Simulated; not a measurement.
**Where the states of BaCu$_{2}$Se$_{2}$ lie**

```cif
data_structure
_symmetry_space_group_name_H-M 'I4/mmm'
_symmetry_Int_Tables_number 139
_cell_length_a 4.0400
_cell_length_b 4.0400
_cell_length_c 13.1855
_cell_angle_alpha 90.000
_cell_angle_beta 90.000
_cell_angle_gamma 90.000
_cell_volume 215.21
loop_
_atom_site_label
_atom_site_type_symbol
_atom_site_symmetry_multiplicity
_atom_site_Wyckoff_symbol
_atom_site_fract_x
_atom_site_fract_y
_atom_site_fract_z
_atom_site_occupancy
Ba1 Ba 2 a 0.00000 0.00000 0.00000 1
Cu1 Cu 4 d 0.00000 0.50000 0.25000 1
Se1 Se 4 e 0.00000 0.00000 0.36140 1
```

The runs use the primitive cell with vectors (-2.020, 2.020, 6.593), (2.020, -2.020, 6.593), (2.020, 2.020, -6.593) Å, to which the k mesh refers.

The cell is COD entry 1521196, as deposited and not checked against the literature; nothing was relaxed.

Spin–orbit coupling is left out, though it moves levels of the heavy atoms by tenths of an eV or more.

Level of theory: DFT, PBE, all-electron LAPW, scalar-relativistic.

The runs use a Γ-centred 8×8×11 k mesh, Fermi–Dirac smearing of 0.05 eV, basis error target 1 meV/atom, no spin polarisation; this mesh doesn't keep the crystal's whole symmetry, which leaves small spurious terms.

States per eV and cell, averaged over 0.6 eV, from -12.9 to 4.9 eV, with energies (bin centres) from the valence-band top; empty bins are left out. The partial columns, the largest 5 alone, are projections on Löwdin-orthogonalised atomic shells (those that the program's projection atoms carry: the occupied ones and, for some elements, an empty d or f shell; other empty shells have no column), summed over atoms of an element. Weights on diffuse s and p shells depend on that basis and aren't pure angular character.

| E (eV) | total | Cu 3d | Se 4p | Cu 4s | Se 4s | Ba 5p |
| --- | --- | --- | --- | --- | --- | --- |
| -12.7 | 6.03 | 0.10 | 0.07 | 0.19 | 3.20 | 2.41 |
| -12.1 | 0.17 | 0.00 | 0.00 | 0.00 | 0.09 | 0.07 |
| -5.5 | 3.51 | 0.34 | 2.12 | 0.77 | 0.11 | 0.04 |
| -4.9 | 2.43 | 0.25 | 1.52 | 0.44 | 0.07 | 0.03 |
| -4.3 | 3.33 | 0.81 | 2.22 | 0.08 | 0.02 | 0.04 |
| -3.7 | 9.36 | 3.48 | 5.47 | 0.06 | 0.04 | 0.07 |
| -3.1 | 1.63 | 0.77 | 0.80 | 0.01 | 0.02 | 0.00 |
| -2.5 | 8.24 | 7.80 | 0.22 | 0.01 | 0.03 | 0.01 |
| -1.9 | 11.92 | 11.27 | 0.42 | 0.05 | 0.04 | 0.00 |
| -1.3 | 5.91 | 4.30 | 1.22 | 0.08 | 0.03 | 0.01 |
| -0.7 | 5.41 | 2.98 | 2.00 | 0.05 | 0.04 | 0.01 |
| -0.1 | 1.61 | 0.68 | 0.83 | 0.01 | 0.00 | 0.00 |
| 0.5 | 0.08 | 0.00 | 0.00 | 0.01 | 0.00 | 0.00 |
| 1.1 | 0.75 | 0.03 | 0.04 | 0.06 | 0.01 | 0.00 |
| 1.7 | 1.62 | 0.05 | 0.13 | 0.22 | 0.06 | 0.00 |
| 2.3 | 2.66 | 0.07 | 0.24 | 0.47 | 0.13 | 0.00 |
| 2.9 | 3.89 | 0.08 | 0.30 | 0.80 | 0.13 | 0.01 |
| 3.5 | 3.74 | 0.06 | 0.22 | 0.55 | 0.05 | 0.00 |
| 4.1 | 3.85 | 0.04 | 0.22 | 0.39 | 0.02 | 0.00 |
| 4.7 | 4.42 | 0.04 | 0.27 | 0.29 | 0.03 | 0.00 |

(1) Where is the centre of the filled Cu 3d states between -14 eV and the top of the filled states?

Answers

(1) -2.22 eV from the valence-band top.

The run behind this (5 atoms in its input) took 3.1 min (wall time) on 2 threads (processor not recorded). The program was a development build.
